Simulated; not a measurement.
# CuO: the effect of target pressure

The system is CuO.

```
Cu O
1.0
    -2.34185    1.71130    0.00000
     0.85003    0.00000   -5.05787
    -2.34185   -5.13390    0.00000
Cu O
4 4
Direct
  0.24800 0.00060 0.24330
  0.74800 0.00060 0.74330
  0.99800 0.50060 0.49330
  0.49800 0.50060 0.99330
  0.70720 0.75060 0.28410
  0.20720 0.75060 0.78410
  0.78880 0.25060 0.20250
  0.30482 0.24579 0.75612
```

The cell isn't the ideal one: atom 8 moved 0.30 Å.

Alike in all runs:

- Program: an electronic-structure code
- Task: relaxation of cell and atoms
- Functional: PBEsol
- Potentials or basis: built-in PAW
- Cutoff: 420 eV (not typed: the program's choice for these potentials)
- k mesh: 9 × 5 × 5
- Occupations: fermi-dirac, width 0.05 eV
- Spin: no spin polarisation

Each run relaxes the cell or the atoms first.

Question: One run gave: relaxed volume 10.35 Å³/atom. Which target pressure did it use?
A. 10 GPa
B. 2 GPa
C. 0 GPa
D. 5 GPa
E. 20 GPa

Answer: D.

```tsv
target pressure	relaxed volume (Å³/atom)
0 GPa	10.67
2 GPa	10.53
5 GPa	10.35
10 GPa	9.59
20 GPa	8.79
30 GPa	8.28
```

Caveats: the plane-wave basis is chosen anew once the cell has moved, so the energies of steps on either side of that aren't comparable; the run has no spin polarisation; the PAW data sets come from PBE, with cores solved anew for the run's functional, which leaves a small shift of forces and pressure; the volume moved by over 15 % (some runs).

Run times: 6 timed runs behind this (PBEsol cell relaxation; inputs of 8 atoms) took 3.5 to 9.5 min of wall time each (median 6.2 min), on 4 threads of Arm Neoverse V1. Launch command: `dft run input.yaml --threads 4 --pin off --max-ram 11264MiB --backend cpu --events-out ev --progress --plain --runs-dir out`. The hosts were shared, and the program was a development build.
